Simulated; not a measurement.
YZnPO (R-3m) from a database structure, relaxed with r2SCAN. The symmetry is R-3m (No. 166, trigonal); conventional cell a = 3.875 Å, c = 30.293 Å, 16.42 Å³ an atom. Y has 4 O at 2.25–2.31 Å and 3 P at 3.00 Å; Zn has 4 P at 2.36–2.54 Å; P has 4 Zn at 2.36–2.54 Å and 3 Y at 3.00 Å; O has 4 Y at 2.25–2.31 Å.

```cif
data_structure
_symmetry_space_group_name_H-M 'R-3m:H'
_symmetry_Int_Tables_number 166
_cell_length_a 3.8752
_cell_length_b 3.8752
_cell_length_c 30.2933
_cell_angle_alpha 90.000
_cell_angle_beta 90.000
_cell_angle_gamma 120.000
_cell_volume 393.98
loop_
_atom_site_label
_atom_site_type_symbol
_atom_site_symmetry_multiplicity
_atom_site_Wyckoff_symbol
_atom_site_fract_x
_atom_site_fract_y
_atom_site_fract_z
_atom_site_occupancy
Y1 Y 6 c 0.66667 0.33333 0.71304 1
Zn1 Zn 6 c 0.33333 0.66667 0.86290 1
P1 P 6 c 0.00000 0.00000 0.88774 1
O1 O 6 c 0.33333 0.66667 0.97213 1
```

3 runs of a PAW code on this cell differ in the functional (and in the settings that go with it). Levels are in eV from each run's valence top; v1 is the last filled band, c1 the first empty one.

Run A, mean stress +1.8 GPa (compression positive):
```
point     v5     v3     v1    c1    c2    c3
    Γ  -0.99  -0.70  -0.06  1.32  1.66  2.58
    T  -1.50  -0.72   0.00  1.50  2.00  2.58
   H₂  -3.75  -2.83  -2.39  1.34  2.11  2.61
    L  -3.34  -2.56  -1.40  1.66  1.74  2.30
   S₀  -3.75  -2.81  -2.35  1.33  2.12  2.60
    F  -3.34  -2.55  -1.40  1.33  2.40  2.57
```

Run B, mean stress +0.3 GPa (compression positive):
```
point     v5     v3     v1    c1    c2    c3
    Γ  -1.07  -0.80  -0.05  2.71  3.25  4.26
    T  -1.58  -0.82   0.00  3.03  3.49  4.25
   H₂  -4.43  -3.19  -2.63  2.89  3.71  4.29
    L  -4.03  -2.80  -1.55  3.15  3.27  3.77
   S₀  -4.42  -3.19  -2.60  2.88  3.72  4.27
    F  -4.03  -2.80  -1.54  2.79  3.97  4.05
```

Run C, mean stress 0.0 GPa (compression positive):
```
point     v5     v3     v1    c1    c2    c3
    Γ  -1.02  -0.73  -0.06  1.60  2.04  2.95
    T  -1.50  -0.75   0.00  1.85  2.32  2.95
   H₂  -3.92  -2.91  -2.47  1.63  2.46  2.98
    L  -3.52  -2.64  -1.44  1.98  2.04  2.64
   S₀  -3.92  -2.89  -2.44  1.61  2.47  2.97
    F  -3.52  -2.64  -1.44  1.63  2.73  2.91
```

Task: Match the runs to PBE, r2SCAN, PBE0.

Result: A is PBE, B is PBE0, C is r2SCAN. In order of the gap: PBE 1.27, r2SCAN 1.56, PBE0 2.71 eV. The stress vanishes for r2SCAN, which relaxed the cell.

Spin-unpolarised throughout; all numbers are computed.

Spin-orbit coupling is left out.

The program warns that its thresholds are loose for a hybrid's stress.

Wall times with 8 atoms in the input: PBE band structure, 9 s; r2SCAN single point, 15 s; PBE relaxation, 43 s; r2SCAN relaxation, 88 s; PBE0 single point, 2.4 min. They ran on 4 threads of Arm Neoverse V1. Launch command: `dft run input.yaml --threads 4 --pin off --max-ram 5529MiB --backend cpu --events-out ev --progress --plain --runs-dir out`. Each time covers all that its run computed. The hosts were shared with other jobs. The program was a development build.
